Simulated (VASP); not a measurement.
Here is a VASP 6.6.1 calculation.

Contents of INCAR:

```
SYSTEM = PbAu2
ALGO     = Normal         ! electronic algorithm
EDIFF    = 1E-7           ! SCF threshold, eV
EDIFFG   = -0.01          ! ionic threshold
ENCUT    = 600            ! plane-wave cutoff, eV
IBRION   = 2              ! ionic algorithm
ISIF     = 3              ! what is computed and relaxed
ISMEAR   = -1             ! smearing method
IVDW     = 12             ! dispersion correction
LASPH    = .True.         ! aspherical terms in the spheres
LCHARG   = .False.        ! write CHGCAR
LMIXTAU  = .True.       
LREAL    = .False.        ! projectors in reciprocal space
LWAVE    = .False.        ! write WAVECAR
METAGGA  = SCAN           ! meta-GGA
NELM     = 100            ! most SCF steps
NSW      = 60             ! ionic steps
PREC     = Accurate       ! precision mode
SIGMA    = 0.05           ! smearing width, eV
```

The input KPOINTS:

```
k-points
0
Gamma
  5 5 5
  0 0 0
```

The input POSCAR:

```
PbAu2
1.0
    0.0000000000      3.9635000000      3.9635000000
    3.9635000000      0.0000000000      3.9635000000
    3.9635000000      3.9635000000      0.0000000000
Pb Au
2 4
Direct
    0.7500000000      0.7500000000      0.7500000000
    0.5000000000      0.5000000000      0.5000000000
    0.1250000000      0.6250000000      0.1250000000
    0.1250000000      0.1250000000      0.6250000000
    0.6250000000      0.1250000000      0.1250000000
    0.1250000000      0.1250000000      0.1250000000
```

Potentials or basis: VASP PAW PBE potentials, release 64 (Pb_d, Au).

Command:

```bash
$ cat potpaw_PBE.64/Pb_d/POTCAR potpaw_PBE.64/Au/POTCAR > POTCAR
$ mpirun -np 1 vasp_std > vasp.out
```

Estimate the relaxed cell.

a = 5.618 Å, b = 5.618 Å, c = 5.618 Å, α = 60.00°, β = 60.00°, γ = 60.00°.

What does it give for the band gap on the k mesh?

0.25 eV, indirect (least direct gap 0.28 eV).

What does it give for the space group after relaxing (to 0.05 Å)?

Fd-3m (No. 227).

Estimate the relaxed volume.

20.90 Å³/atom.

Step by step:
```tsv
step	energy change (eV)	largest force (eV/Å)	pressure (GPa)	volume (Å³)
1	0.0000	0.0000	0.73	124.53
2	-0.0001	0.0000	-0.74	126.24
3	-0.0020	0.0000	-0.04	125.41
```

Caveat: the PAW data sets were made with another functional, which shifts forces and pressure a little; spin-orbit coupling is left out, which as a rule narrows the gap of such compounds by several tenths of an eV; an odd mesh through Γ misses points on the zone boundary, where band edges often lie. SCAN opens gaps a little over a GGA but as a rule still falls short of measured ones.

Time and hardware: the SCAN+D3(BJ) cell relaxation behind this (6 atoms in its input) took 12 min (wall time) on one MPI rank of Intel Xeon 6975P-C (Granite Rapids). The host was shared, so the time is rough.
